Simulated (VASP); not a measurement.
# InP: single point with PBEsol

The system is InP.

```
In P
1.0
     4.14869    0.00000    0.00000
    -2.07434    3.59287    0.00000
     0.00000    0.00000    6.81099
In P
2 2
Direct
  0.66667 0.33333 0.50022
  0.33333 0.66667 0.00022
  0.66667 0.33333 0.87478
  0.33333 0.66667 0.37478
```

Measurements of this composition are mostly on another form, of space group No. 216.

| Item | Value |
| --- | --- |
| Program | VASP 6.6.1 |
| Task | single point |
| Functional | PBEsol |
| Potentials or basis | VASP PAW PBE potentials, release 64 (In_d, P) |
| Cutoff | 520 eV |
| k mesh | 9 × 9 × 4 |
| Occupations | gaussian, width 0.05 eV |
| Spin | no spin polarisation |
| Dipole correction | no |
| Further INCAR settings | ALGO = Normal; EDIFF = 1e-07; NBANDS = 26 |

```
Pressure               : 0.0 GPa
Band gap on the k mesh : 0.63 eV, direct
```

Levels at points of the mesh, in eV from the valence-band top:
| k point | band 15 | band 16 | band 17 | band 18 | band 19 | band 20 | band 21 | band 22 |
| --- | --- | --- | --- | --- | --- | --- | --- | --- |
| (0.00, 0.00, 0.00) | -1.04 | -0.11 | 0.00 | 0.00 | 0.63 | 1.13 | 3.88 | 3.88 |
| (0.00, 0.00, 0.50) | -0.57 | -0.57 | -0.57 | -0.57 | 1.71 | 1.71 | 4.48 | 4.48 |

It took 42 s on 1 thread of Intel(R) Xeon(R) 6975P-C (Granite Rapids) (shared host), peak memory 0.26 GiB.

Caveat: the PAW data sets were made with another functional, which shifts forces and pressure a little; spin-orbit coupling is left out, which moves the levels of the heavy elements. As with any semilocal functional, this PBEsol gap is likely too small.
